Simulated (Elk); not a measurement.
Files that Elk wrote for LiVS₂, in atomic units. Method: Elk 11.2.3 with local patches, DFT, PBE, all-electron APW+lo, Dirac cores, scalar-relativistic bands.

```xyz
4
Lattice="3.3803 0.0000 0.0000 -1.6902 2.9274 0.0000 0.0000 0.0000 6.1381" Properties=species:S:1:pos:R:3 pbc="T T T"
Li    0.0000    0.0000    3.0690
V     0.0000    0.0000    0.0000
S     0.0000    1.9516    1.4425
S     1.6902    0.9758    4.6956
```

The cell comes from COD entry 1528269, which wasn't checked; take it as a given geometry.

Sampling and basis: a Γ-centred 11×11×6 k mesh, Fermi–Dirac smearing of 0.0272 eV, R·Kmax = 8 on the mean sphere radius, lmax = 10, spin-polarised from start moments V2 up, ending with a cell moment of 1.81 μB; Elk's stock basis has no local orbital for empty d or f shells, so empty levels can lie too high; no run of a second program bears this one out, and levels, gaps and moments can depend on Elk's basis and start.

EFG.OUT

```
(electric field gradient tensor is in Cartesian coordinates)
Species :    1 (Li), atom :    1
 EFG tensor :
 -0.2214445893E-02  0.2184570695E-10  0.1790705011E-10
  0.2184570695E-10 -0.2214445867E-02 -0.1312116042E-10
  0.1790705011E-10 -0.1312116042E-10  0.4428891760E-02
 trace :  -0.1474514955E-16
 eigenvalues :
 -0.2214445905E-02 -0.2214445855E-02  0.4428891760E-02
Species :    2 (V), atom :    1
 EFG tensor :
 -0.2344900319E-02  0.3094366813E-10 -0.2416937899E-10
  0.3094366813E-10 -0.2344900277E-02  0.1696307043E-10
 -0.2416937899E-10  0.1696307043E-10  0.4689800597E-02
 trace :   0.3556183126E-16
 eigenvalues :
 -0.2344900336E-02 -0.2344900261E-02  0.4689800597E-02
Species :    3 (S), atom :    1
 EFG tensor :
  0.9830132238E-02  0.5767613952E-11 -0.5670647500E-11
  0.5767613952E-11  0.9830132266E-02  0.3761567323E-11
 -0.5670647500E-11  0.3761567323E-11 -0.1966026450E-01
 trace :   0.6245004514E-16
 eigenvalues :
 -0.1966026450E-01  0.9830132237E-02  0.9830132267E-02
Species :    3 (S), atom :    2
 EFG tensor :
  0.9830132238E-02  0.5767656462E-11 -0.5670612832E-11
  0.5767656462E-11  0.9830132266E-02  0.3761536323E-11
 -0.5670612832E-11  0.3761536323E-11 -0.1966026450E-01
 trace :   0.6245004514E-16
 eigenvalues :
 -0.1966026450E-01  0.9830132237E-02  0.9830132267E-02
```

LSJ.OUT

```
Expectation values are computed only over the muffin-tin
Species : 1 (Li)
 atom : 1
  L :   0.1318192334E-17 -0.6068254236E-19  0.2301820306E-18
  S :    0.000000000       0.000000000      0.1090403897E-02
  J :   0.1318192334E-17 -0.6068254236E-19  0.1090403897E-02
Species : 2 (V)
 atom : 1
  L :  -0.3437221429E-15 -0.1707959317E-17  0.7480724998E-15
  S :    0.000000000       0.000000000      0.7657354794    
  J :  -0.3437221429E-15 -0.1707959317E-17  0.7657354794    
Species : 3 (S)
 atom : 1
  L :  -0.2220152753E-16  0.1196671060E-18  0.5979523212E-19
  S :    0.000000000       0.000000000     -0.2786643624E-02
  J :  -0.2220152753E-16  0.1196671060E-18 -0.2786643624E-02
 atom : 2
  L :  -0.2220152753E-16  0.1196671060E-18  0.5450127620E-19
  S :    0.000000000       0.000000000     -0.2786643624E-02
  J :  -0.2220152753E-16  0.1196671060E-18 -0.2786643624E-02
```

EVALCORE.OUT

```
Species :    1 (Li), atom :    1
Species :    2 (V), atom :    1
 n =  1, l =  0, k =  1 :   -196.6539529    
 n =  2, l =  0, k =  1 :   -21.68437994    
 n =  2, l =  1, k =  1 :   -18.20257359    
 n =  2, l =  1, k =  2 :   -17.94168149    
Species :    3 (S), atom :    1
 n =  1, l =  0, k =  1 :   -87.92451771    
 n =  2, l =  0, k =  1 :   -7.302810110    
 n =  2, l =  1, k =  1 :   -5.304184108    
 n =  2, l =  1, k =  2 :   -5.257831327    
Species :    3 (S), atom :    2
 n =  1, l =  0, k =  1 :   -87.92451771    
 n =  2, l =  0, k =  1 :   -7.302810110    
 n =  2, l =  1, k =  1 :   -5.304184108    
 n =  2, l =  1, k =  2 :   -5.257831327
```

(1) Convert the first atom's largest eigenvalue in EFG.OUT to Vzz in SI units.

## Answers

(1) Elk prints second derivatives of an electron's potential energy, so Vzz = −(0.0044) × 9.7174×10²¹ V/m² = -0.04×10²¹ V/m².

Timing: the Elk run behind this (4 atoms in its input) took 31 min (wall time) on one thread (processor not recorded).
